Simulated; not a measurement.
A plane-wave DFT run (scalar-relativistic PAW potentials unless the input names others): input and command.

```yaml
crystal:
  lattice:
    - [3.9276664425, 0.0, 0.0]
    - [0.0, 3.9276664425, 0.0]
    - [0.0, 0.0, 3.9276664425]
  atoms:
    - { symbol: Fe, position: [0.0, 0.0, 0.0], spin: 3.92 }
    - { symbol: Pt, position: [0.0, 0.5, 0.5], spin: 0.49 }
    - { symbol: Pt, position: [0.5, 0.0, 0.5], spin: 0.49 }
    - { symbol: Pt, position: [0.5, 0.5, 0.0], spin: 0.49 }
basis:
  ecutwfc: "44.1 Ry"
kpoints:
  mp_grid: { grid: [12, 12, 12] }
hamiltonian:
  xc: r2scan
  pseudopotentials: { kind: nc, accuracy: standard }
scf:
  occupations: { method: cold, width: 0.001 }
output:
  forces: true
  eigenvalues: true
  stress: true
magnetization:
  spin_polarized: true
```

```bash
dft run input.yaml --threads 1 --pin off --max-ram 2560MiB --backend cpu --events-out ev --progress --plain --runs-dir out
```

Abridged log:
```
Warning: basis.ecutwfc = 600.01106672 eV is below the records' recommended 1224.512381 eV, and the density's cutoff is lower with it unless basis.ecutrho_ratio is high enough to keep the records' density cutoff: compare with a run at a higher cutoff
Warning: hamiltonian.xc reads the kinetic-energy density τ on the library's norm-conserving files, and those of Fe, Pt were made for PBE. This build holds files of Pt that were made for r²SCAN, which a deck under this functional can read where it names no table (hamiltonian.pseudopotentials.accuracy or source), types no xc_functional and has no exact exchange, max_exx_coeff or level of output.embedding that keeps them out. To compare such runs, type hamiltonian.pseudopotentials: {kind: paw, frozen_core: stored} on both or, where PAW refuses one, {kind: nc, accuracy: standard}
Basis set: ecut = 600.01106672 eV, 2007 PW (Γ), exchange–correlation on 128×128×128 points (64 copies of the dense FFT grid, shifted against one another)
Bands: 46, of which v1, the nominal top of the filled ones, is band 35 counted from 1 (34 counted from 0)
Symmetry: 48 space group operations
k-points: 84 of 1728
SCF iter   1: F=—  HF=-14207.384085 eV  |F-HF|=—  |Δ(HF+E_count)|=         —  Δρ=1.57e-1 (↑1.57e-1 ↓6.33e-2) dr2=1.08e1  dr2_τ=3.23e1  dr2_m=3.73e0  M=4.744 μB ∫|m|=4.833 μB  β_m=0.30  ethr=3.10e-3  ⟨swp⟩=6.3  Hψ=28610  notcnv=0
spin=Collinear: Resta preconditioning applied to the charge; magnetization (m = ρ↑ − ρ↓) channel mixes plain (no charge-response kernel on spin).
SCF iter   2: F=—  HF=-14205.763677 eV  |F-HF|=—  |Δ(HF+E_count)|=    1.62e0  S|Δr|=    0.00e0  Δρ=9.86e-2 (↑9.86e-2 ↓5.93e-2) dr2=4.14e0  dr2_τ=5.96e0  dr2_m=2.08e0  M=4.265 μB ∫|m|=4.383 μB  β_m=0.30  ethr=3.10e-3  ⟨swp⟩=2.5  Hψ=15771  notcnv=0  defer=801  κ⁻¹=1.0e0(r=1)
SCF iter   3: F=—  HF=-14205.744506 eV  |F-HF|=—  |Δ(HF+E_count)|=   1.92e-2  S|Δr|=    0.00e0  Δρ=7.25e-2 (↑7.25e-2 ↓3.00e-2) dr2=1.26e0  dr2_τ=2.11e0  dr2_m=9.44e-1  M=4.686 μB ∫|m|=4.826 μB  β_m=0.30  ethr=3.10e-3  ⟨swp⟩=2.0  Hψ=8712  notcnv=0  defer=802  κ⁻¹=3.0e-2(r=2)
SCF iter   4: F=—  HF=-14205.759353 eV  |F-HF|=—  |Δ(HF+E_count)|=   1.48e-2  S|Δr|=    0.00e0  Δρ=3.82e-2 (↑3.42e-2 ↓3.82e-2) dr2=1.10e0  dr2_τ=1.77e0  dr2_m=4.70e-1  M=4.429 μB ∫|m|=4.604 μB  β_m=0.30  ethr=1.80e-3  ⟨swp⟩=2.1  Hψ=14382  notcnv=0  defer=798  κ⁻¹=3.3e-4(r=3)
SCF iter   5: F=—  HF=-14205.904065 eV  |F-HF|=—  |Δ(HF+E_count)|=   1.45e-1  S|Δr|=    0.00e0  Δρ=3.65e-2 (↑2.01e-2 ↓3.65e-2) dr2=9.46e-1  dr2_τ=1.33e0  dr2_m=3.40e-1  M=4.730 μB ∫|m|=4.922 μB  β_m=0.30  ethr=1.58e-3  ⟨swp⟩=2.0  Hψ=9154  notcnv=0  defer=799  κ⁻¹=1.1e-4(r=4)
SCF iter   6: F=—  HF=-14205.873285 eV  |F-HF|=—  |Δ(HF+E_count)|=   3.08e-2  S|Δr|=    0.00e0  Δρ=1.96e-2 (↑1.40e-2 ↓1.96e-2) dr2=1.81e-1  dr2_τ=1.78e-1  dr2_m=1.34e-1  M=4.699 μB ∫|m|=4.916 μB  β_m=0.30  ethr=1.35e-3  ⟨swp⟩=1.6  Hψ=8558  notcnv=0  defer=799  κ⁻¹=7.5e-5(r=5)
SCF iter   7: F=—  HF=-14205.894979 eV  |F-HF|=—  |Δ(HF+E_count)|=   2.17e-2  S|Δr|=    0.00e0  Δρ=1.33e-2 (↑9.30e-3 ↓1.33e-2) dr2=4.28e-2  dr2_τ=4.93e-2  dr2_m=6.62e-2  M=4.671 μB ∫|m|=4.913 μB  β_m=1.20  ethr=2.59e-4  ⟨swp⟩=1.9  Hψ=8296  notcnv=0  defer=790
Mixer restart at iter 7: flushing history
spin-set hold released at iteration 7 (site moments contracting): the magnetisation degrees of freedom join the quasi-Newton model from the next iteration; the mixer history was flushed
SCF iter   8: F=—  HF=-14205.930418 eV  |F-HF|=—  |Δ(HF+E_count)|=   3.54e-2  S|Δr|=    0.00e0  Δρ=3.14e-3 (↑3.14e-3 ↓2.78e-3) dr2=1.59e-2  dr2_τ=4.54e-3  dr2_m=1.57e-3  M=4.710 μB ∫|m|=5.018 μB  β_m=1.20  ethr=6.11e-5  ⟨swp⟩=2.5  Hψ=13793  notcnv=0  defer=788  κ⁻¹=1.0e0(r=1)
   ...
SCF iter  11: F=—  HF=-14205.933134 eV  |F-HF|=—  |Δ(HF+E_count)|=   4.03e-4  S|Δr|=    0.00e0  Δρ=1.17e-3 (↑1.00e-3 ↓1.17e-3) dr2=1.35e-3  dr2_τ=2.26e-4  dr2_m=2.67e-5  M=4.757 μB ∫|m|=5.086 μB  β_m=1.20  ethr=7.72e-6  ⟨swp⟩=2.1  Hψ=9596  notcnv=0  defer=788  κ⁻¹=2.6e-3(r=4)
SCF iter  12: F=—  HF=-14205.933426 eV  |F-HF|=—  |Δ(HF+E_count)|=   2.92e-4  S|Δr|=    0.00e0  Δρ=6.93e-4 (↑6.93e-4 ↓6.37e-4) dr2=2.72e-4  dr2_τ=6.39e-5  dr2_m=1.60e-5  M=4.755 μB ∫|m|=5.091 μB  β_m=1.20  ethr=1.93e-6  ⟨swp⟩=2.4  Hψ=10034  notcnv=0  defer=788  κ⁻¹=1.9e-3(r=5)
SCF iter  13: F=—  HF=-14205.933581 eV  |F-HF|=—  |Δ(HF+E_count)|=   1.55e-4  S|Δr|=    0.00e0  Δρ=3.46e-4 (↑3.46e-4 ↓3.32e-4) dr2=9.24e-5  dr2_τ=1.69e-5  dr2_m=5.49e-6  M=4.755 μB ∫|m|=5.091 μB  β_m=1.20  ethr=3.88e-7  ⟨swp⟩=2.6  Hψ=12337  notcnv=0  defer=788  κ⁻¹=5.8e-4(r=6)
SCF iter  14: F=—  HF=-14205.933661 eV  |F-HF|=—  |Δ(HF+E_count)|=   8.03e-5  S|Δr|=    0.00e0  Δρ=1.38e-4 (↑1.32e-4 ↓1.38e-4) dr2=1.10e-5  dr2_τ=3.14e-6  dr2_m=1.80e-6  M=4.755 μB ∫|m|=5.091 μB  β_m=1.20  ethr=1.32e-7  ⟨swp⟩=2.1  Hψ=11437  notcnv=0  defer=788  κ⁻¹=9.3e-5(r=7)
SCF iter  15: F=—  HF=-14205.933675 eV  |F-HF|=—  |Δ(HF+E_count)|=   1.39e-5  S|Δr|=    0.00e0  Δρ=8.63e-5 (↑8.63e-5 ↓8.57e-5) dr2=2.85e-6  dr2_τ=1.98e-6  dr2_m=1.54e-6  M=4.757 μB ∫|m|=5.091 μB  β_m=1.20  ethr=1.57e-8  ⟨swp⟩=2.0  Hψ=11262  notcnv=0  defer=788  κ⁻¹=1.2e-5(r=8)
SCF iter  16: F=—  HF=-14205.933678 eV  |F-HF|=—  |Δ(HF+E_count)|=   3.06e-6  S|Δr|=    0.00e0  Δρ=6.87e-5 (↑6.58e-5 ↓6.87e-5) dr2=1.99e-6  dr2_τ=1.47e-6  dr2_m=1.49e-6  M=4.755 μB ∫|m|=5.091 μB  β_m=1.20  ethr=4.07e-9  ⟨swp⟩=2.5  Hψ=12085  notcnv=0  defer=788  κ⁻¹=2.8e-5(r=8)
SCF iter  17: F=—  HF=-14205.933680 eV  |F-HF|=—  |Δ(HF+E_count)|=   1.90e-6  S|Δr|=    0.00e0  Δρ=1.66e-5 (↑1.64e-5 ↓1.66e-5) dr2=1.32e-7  dr2_τ=8.64e-8  dr2_m=5.00e-8  M=4.755 μB ∫|m|=5.091 μB  β_m=1.20  ethr=2.84e-9  ⟨swp⟩=2.0  Hψ=9796  notcnv=0  defer=788  κ⁻¹=1.0e-5(r=8)
SCF iter  18: F=-14205.933680 eV  HF=-14205.933680 eV  |F-HF|=7.07e-8  |Δ(HF+E_count)|=   1.78e-7  S|Δr|=    0.00e0  Δρ=8.70e-6 (↑8.19e-6 ↓8.70e-6) dr2=3.32e-8  dr2_τ=8.14e-9  dr2_m=1.73e-9  M=4.755 μB ∫|m|=5.091 μB  ethr=1.43e-10  ⟨swp⟩=10.2  Hψ=32536  notcnv=0
SCF 1 converged in 18 iterations: F = -14205.933680 eV  dr2 = 3.32e-8
this state was not tested for a lower state beside it, because cold or Methfessel-Paxton smearing, or corrected tetrahedra, fill the levels in a way that the test cannot read (fill_not_monotonic; see scf.lower_state_search)
SCF converged after 18 iterations
Magnetization: 4.7553 μB (37.3777 up, 32.6223 down)
Absolute magnetization: 5.0909 μB (∫|ρ↑−ρ↓|)
Spin contamination: 0.1597 ħ² per cell (⟨S²⟩ above its minimum at these occupations)
Per-site moments (μB) at R_I (Å): [(3.59780102, 1.14562782), (0.43241226, 1.14562782), (0.43241226, 1.14562782), (0.43241226, 1.14562782)]
Free energy (F): -14205.933680 eV
Harris-Foulkes:  -14205.933680 eV  (|F-HF|=7.07e-8)
Internal energy: -14205.933683 eV  (E = F + TS)
E sigma→0 (E₀):  -14205.933681 eV
Entropy (-TS):   0.000002 eV (0.001 meV/atom)
Fermi energy:    20.965539 eV
--- Forces (eV/Å), atoms counted from 1 ---
  atom   1  Fe     0.00000000     0.00000000     0.00000000
  atom   2  Pt     0.00000000     0.00000000     0.00000000
  atom   3  Pt     0.00000000     0.00000000     0.00000000
  atom   4  Pt     0.00000000     0.00000000     0.00000000
--- Stress (GPa, compression-positive) ---
       -9.935796       0.000000       0.000000
        0.000000      -9.935796       0.000000
        0.000000       0.000000      -9.935796
  P = ⅓ Tr σ = -9.9358 GPa (-99.358 kbar)
```

Apart from outputs and empty bands, the input differs from a reference run on usual settings in scf.occupations.method: "gaussian" → "cold"; scf.occupations.width: 0.1 → 0.001; hamiltonian.pseudopotentials: not typed → {"kind": "nc", "accuracy": "standard"}; basis.ecutwfc: 500 → "44.1 Ry". The reference, at the same geometry (not necessarily relaxed), gave pressure -6.73 GPa, largest force 0.000 eV/Å, no gap on the mesh. This run converged in 18 SCF iterations (reference: 19) with a total energy on another zero, pressure -9.94 GPa, largest force 0.000 eV/Å, no gap on the mesh. Its k mesh, for so narrow a smearing in a metal, and cutoff are looser than usual. The Hamiltonian differs as well, so the change in the result can't be put down to that alone.

It took 73 s on 1 thread of Intel(R) Xeon(R) 6975P-C (Granite Rapids), with other jobs on the host, peak memory 0.74 GiB.